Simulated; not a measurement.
## SO2F2: ³³S nuclear quadrupole resonance

Cell: a Materials Project structure (computed, not necessarily an observed phase), atoms as given.

```
S O F
1.0
     5.11711    0.00000    0.00000
     0.00000    5.11711    0.00000
     0.00000    0.00000   11.30395
S O F
4 8 8
Direct
  0.91992 0.91992 0.50000
  0.58008 0.41992 0.75000
  0.41992 0.58008 0.25000
  0.08008 0.08008 0.00000
  0.99016 0.66970 0.46068
  0.00984 0.33030 0.96068
  0.66970 0.99016 0.53932
  0.16970 0.50984 0.21068
  0.49016 0.83030 0.28932
  0.33030 0.00984 0.03932
  0.83030 0.49016 0.71068
  0.50984 0.16970 0.78932
  0.61831 0.49288 0.15480
  0.11831 0.00712 0.59520
  0.99288 0.88169 0.90480
  0.00712 0.11831 0.40480
  0.50712 0.38169 0.34520
  0.88169 0.99288 0.09520
  0.38169 0.50712 0.65480
  0.49288 0.61831 0.84520
```

Atoms are numbered from 1 in the order listed; like atoms form one site, named after its first atom.

Method: Kohn–Sham DFT, r2SCAN, plane waves and PAW, scalar-relativistic, 500 eV cutoff, Γ-centred 5×5×2 k-points, Fermi–Dirac smearing 0.02 eV.

³³S: I = 3/2, Q = -69.40 mb (year-2017 value). Static lattice, zero field.

(1) At which frequencies do the ³³S NQR lines lie?

Results:

(1) For I = 3/2 there is one line, ν = (|C_Q|/2)(1 + η²/3)^½.

| site | atoms | V_zz (10²¹ V/m²) | C_Q (MHz) | η | line frequencies (MHz) |
| --- | --- | --- | --- | --- | --- |
| S | 1, 2, 3, 4 | -11.78 | 19.8 | 0.28 | 10.0 |

The largest force is 0.7 eV/Å, so the atoms aren't at the calculated equilibrium and relaxing them would move these values.

The run took 81 s of wall time (80 s of CPU time) and 1.1 GiB at its peak, on 1 thread of Intel Xeon Platinum 8488C (Sapphire Rapids) (x86_64; 48 cores open to the job, memory cap 2.5 GiB, no GPU), a shared host with a load of 0.8 a core.
